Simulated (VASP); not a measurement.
TiSi:

```xyz
2
Lattice="3.7989 0.0000 0.0000 0.0000 1.8067 2.1395 0.0000 -1.8067 2.1395" Properties=species:S:1:pos:R:3 pbc="T T T"
Ti    0.0000    0.0000    0.1919
Si    1.8995    0.0000    2.3819
```

The cell comes from a database or a generator and needn't be the stable form of this composition.

Base run:

* Program: VASP 6.6.1
* Functional: PBE
* Potentials or basis: VASP PAW PBE potentials, release 64 (Ti_pv, Si)
* Cutoff: 600 eV
* k mesh: 7 × 10 × 10
* Occupations: fermi-dirac, width 0.05 eV
* Spin: no spin polarisation

Its results: pressure -0.1 GPa; largest force 0.045 eV/Å.

**Question.** The run is repeated on the same cell with these changes: potentials or basis from VASP PAW PBE potentials, release 64 (Ti_pv, Si) to VASP PAW PBE potentials, release 64 (Ti_sv_GW, Si_GW); valence electrons from 14 to 16. What comes out?

**Answer.** Pressure -0.9 GPa; largest force 0.045 eV/Å.

Timing: of two timed runs behind this (PBE band structure; inputs of 2 atoms), the shorter took 43 s of wall time and the longer 72 s, on one MPI rank of Intel Xeon Platinum 8488C (Sapphire Rapids). Launch command: `mpirun -np 1 vasp_std > vasp.out`. The hosts were shared, so the times are rough.
